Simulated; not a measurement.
Write the native input for the program that does the following.

- Task: single point
- Functional: PBE
- Potentials or basis: all-electron PAW datasets made for the crystal
- Cutoff: 160 eV (chosen from the basis error)
- k mesh: 6 × 6 × 6
- Occupations: fermi-dirac, width 0.05 eV
- Spin: no spin polarisation

MgSe:

```xyz
2
Lattice="0.0000 2.7255 2.7255 2.7255 0.0000 2.7255 2.7255 2.7255 0.0000" Properties=species:S:1:pos:R:3 pbc="T T T"
Se    2.7255    2.7255    2.7255
Mg    0.0000    0.0000    0.0000
```

These files were run (other wordings do the same):

input.yaml

```yaml
crystal:
  lattice:
    - [0.0, 2.7255, 2.7255]
    - [2.7255, 0.0, 2.7255]
    - [2.7255, 2.7255, 0.0]
  atoms:
    - { symbol: Se, position: [0.5, 0.5, 0.5] }
    - { symbol: Mg, position: [0.0, 0.0, 0.0] }
kpoints:
  mp_grid: { grid: [6, 6, 6] }
scf:
  occupations: { method: fermi_dirac, width: 0.05 }
hamiltonian:
  xc: pbe
  pseudopotentials: { kind: all_electron, datasets: crystal }
output:
  forces: true
  stress: true
  eigenvalues: true
```

Potentials or basis: all-electron PAW datasets made for the crystal.

Command:

```bash
$ dft run input.yaml --threads 1 --pin off --max-ram 3072MiB --backend cpu --events-out ev --progress --plain --runs-dir out
```

It gave:

```json
{
 "Pressure": "2.1 GPa",
 "Band gap on the k mesh": "1.82 eV, indirect (least direct gap 2.60 eV)"
}
```

Wall time 2.7 s on 1 thread of AMD EPYC 7R43 64-Core Processor (Zen 3), on a shared host, peak memory 0.39 GiB.
